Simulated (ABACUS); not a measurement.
**YGa2 under changes of volume**

One of the cells (21.104 Å³/atom); the others are scaled copies at fixed shape and fractional positions:

```
Y Ga
1.0
     4.21700    0.00000    0.00000
    -2.10850    3.65203    0.00000
     0.00000    0.00000    4.11100
Y Ga
1 2
Direct
  0.00000 0.00000 0.00000
  0.66667 0.33333 0.50000
  0.33333 0.66667 0.50000
```

```yaml
Program: ABACUS 3.10.1
Functional: PBE
Potentials_or_basis: PseudoDojo NC SR 0.4.1 PBE standard
Cutoff: 1102 eV
Density_cutoff: 4408 eV
Basis: plane waves
k_mesh: 7 × 7 × 7
Occupations: fermi-dirac, width 0.05 eV
Spin: no spin polarisation
```

```tsv
volume (Å³/atom)	energy over the lowest point (meV/atom)	pressure (GPa)
19.838	?	?
20.260	9.92	3.7
20.682	2.66	1.8
21.104	0.00	0.2
21.526	1.46	-1.3
21.948	6.62	-2.6
22.370	15.09	-3.8
```

Task: What does the run at 19.838 Å³/atom give?

Result: Energy over the lowest point 22.30 meV/atom; pressure 5.7 GPa.

Worked out: A Birch-Murnaghan fit of order 3 (a polynomial in V^(-2/3)) to the other rows has its minimum at 21.16 Å³/atom with B0 = V·E''(V) = 77 GPa and B' = 4.5 at fixed shape and positions, which overstates the stiffness. It gives 22.32 meV/atom at 19.838 Å³/atom, against the run's 22.30, and -dE/dV = 5.8 GPa, against 5.7.

Energies are extrapolated to zero smearing.

Caveats: there are fewer bands than atomic start orbitals, so a level may be missed at k points of high symmetry.

Timing: 7 timed runs behind this (PBE equation of state; inputs of 3 atoms) took 12 to 15 s of wall time each (median 14 s), on 4 MPI ranks of Intel Xeon Platinum 8488C (Sapphire Rapids). Launch command: `OMP_NUM_THREADS=1 mpirun -np 4 abacus > log`. The hosts were shared with other jobs, which can slow a run.
